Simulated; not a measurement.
# H3OF: do the settings matter for the field gradients?

Cell: a structure deposited in the COD, ions relaxed with PBE at fixed cell.

Space group Pnma (No. 62); a = 6.2100, b = 4.1720, c = 6.1950 Å.

| site | Wyckoff | site symmetry | x | y | z |
| --- | --- | --- | --- | --- | --- |
| H1 | 8d | 1 | 0.3883 | 0.4540 | 0.2647 |
| H9 | 4c | .m. | 0.3027 | 0.2500 | 0.0476 |
| O | 4c | .m. | 0.4138 | 0.2500 | 0.1728 |
| F | 4c | .m. | 0.3518 | 0.7500 | 0.3771 |

One atom of each set is listed.

Reference run. Computed with an electronic-structure code: DFT, PBE, plane waves and PAW, scalar-relativistic, 420 eV cutoff, Γ-centred 4×5×4 k-points, Fermi–Dirac smearing 0.02 eV.

**Question.** The input is changed as follows: `hamiltonian.xc`: pbe → rpbe; `scf.occupations.method`: fermi_dirac → methfessel_paxton; `scf.occupations.width`: 0.02 → 0.15. What happens to V_zz (10²¹ V/m²) and η?

**Answer.** 

```json
{"site": "H1", "V_zz reference": "1.89", "η reference": "0.15", "V_zz changed": "1.85", "η changed": "0.16"}
{"site": "H9", "V_zz reference": "1.84", "η reference": "0.18", "V_zz changed": "1.81", "η changed": "0.19"}
{"site": "O", "V_zz reference": "-11.62", "η reference": "0.03", "V_zz changed": "-11.88", "η changed": "0.04"}
{"site": "F", "V_zz reference": "-6.87", "η reference": "0.03", "V_zz changed": "-7.05", "η changed": "0.03"}
```

The largest change of V_zz is on O, from -11.62 to -11.88. In per cent, |V_zz| changes by -2 on H, +2 on O, +3 on F (all sites that start above 0.5). The gap of 6.9 eV is far wider than the smearing, so the levels stay full or empty whatever the smearing's form; with a small gap this would fail.

Time and hardware: of two timed runs behind this (inputs of 20 atoms), the shorter needed 8.2 s of wall time and the longer 28 s, on one thread of Intel Xeon 6975P-C (Granite Rapids). Launch command: `dft run input.yaml --threads 1 --pin off --max-ram 3072MiB --backend cpu --events-out ev --progress --plain --runs-dir out`. The hosts were shared, and the program was a development build.
